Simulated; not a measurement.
## NiPt under changes of volume

One of the cells (13.423 Å³/atom); the others are scaled copies at fixed shape and fractional positions:

```
CELL_PARAMETERS angstrom
1.35360 0.78150 4.22965
-1.35360 0.78150 4.22965
0.00000 -1.56300 4.22965
ATOMIC_POSITIONS crystal
Pt 0.50000 0.50000 0.50000
Ni 0.00000 0.00000 0.00000
```

The cell comes from a database or a generator and needn't be the stable form of this composition.

```yaml
Program: an electronic-structure code
Functional: LDA
Potentials_or_basis: all-electron LAPW, scalar-relativistic
Cutoff: 289 eV (chosen from the basis error)
Basis_error_allowed: 0.001 eV/atom
k_mesh: 11 × 11 × 11
Occupations: fermi-dirac, width 0.05 eV
Spin: collinear spin, ferromagnetic start
Starting_moments: "[0.0, 1.0] μB"
```

```csv
volume (Å³/atom),energy over the lowest point (meV/atom),pressure (GPa),moment (μB per cell)
12.617,0.00,1.5,0.95
12.886,?,?,?
13.154,13.22,-9.0,0.99
13.423,32.03,-13.3,1.00
13.691,57.68,-17.1,1.01
13.960,89.32,-20.4,1.02
14.228,126.21,-23.3,1.03
```

What does the run at 12.886 Å³/atom give?

Energy over the lowest point 2.20 meV/atom; pressure -4.0 GPa; moment 0.97 μB per cell.

Worked out: A Birch-Murnaghan fit of order 3 (a polynomial in V^(-2/3)) to the other rows has its minimum at 12.69 Å³/atom with B0 = V·E''(V) = 273 GPa and B' = 5.0 at fixed shape and positions, which overstates the stiffness. It gives 2.20 meV/atom at 12.886 Å³/atom, against the run's 2.20, and -dE/dV = -4.1 GPa, against -4.0. A straight line through the other rows of the moment, of slope 0.0479 μB per Å³/atom, gives 0.97 μB, against the run's 0.97.

Energies are extrapolated to zero smearing.

Timing: 7 timed runs behind this (LDA single point; inputs of 2 atoms) needed 54 to 60 s of wall time each (median 57 s), on 2 threads of Arm Neoverse V2. Launch command: `dft run input.yaml --threads 2 --pin off --max-ram 6144MiB --backend cpu --events-out ev --progress --plain --runs-dir out`. The hosts were shared with other jobs. The program was a development build.
